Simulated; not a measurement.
**Ca: the effect of target pressure**

The system is Ca.

```
Ca
1.0
     3.98000    0.00000    0.00000
    -1.99000    3.44678    0.00000
     0.00000    0.00000    6.52000
Ca
2
Direct
  0.66667 0.33333 0.75000
  0.33333 0.66667 0.25000
```

This isn't the form of Ca at room conditions, which is fcc.

Alike in all runs:

* Program: an electronic-structure code
* Task: relaxation of cell and atoms
* Functional: PBEsol
* Potentials or basis: built-in PAW
* Cutoff: 420 eV (not typed: the program's choice for these potentials)
* k mesh: 8 × 8 × 4
* Occupations: fermi-dirac, width 0.05 eV
* Spin: no spin polarisation

Each run relaxes the cell or the atoms first.

```csv
target pressure,relaxed volume (Å³/atom)
0 GPa,40.80
2 GPa,37.16
5 GPa,33.36
10 GPa,29.04
20 GPa,23.93
30 GPa,?
```

Question: What does the run with target pressure 30 GPa give?

Answer: Relaxed volume 20.89 Å³/atom.

Worked out: In Murnaghan's law V^(-B') rises as a straight line in P. The other rows fit best with B' = 2.2, V0 = 40.78 Å³/atom and B0 = 20 GPa, which gives 20.92 Å³/atom at 30 GPa, against the run's 20.89.

Caveats: the plane-wave basis is chosen anew once the cell has moved, so the energies of steps on either side of that aren't comparable; the PAW data sets come from PBE, with cores solved anew for the run's functional, which leaves a small shift of forces and pressure; the volume moved by over 15 % (some runs).

Time and hardware: 6 timed runs behind this (PBEsol cell relaxation; inputs of 2 atoms) took 4.3 to 8.1 s of wall time each (median 5.5 s), on 2 threads of Arm Neoverse V2. Launch command: `dft run input.yaml --threads 2 --pin off --max-ram 5632MiB --backend cpu --events-out ev --progress --plain --runs-dir out`. The hosts were shared, so the times are rough. The program was a development build.
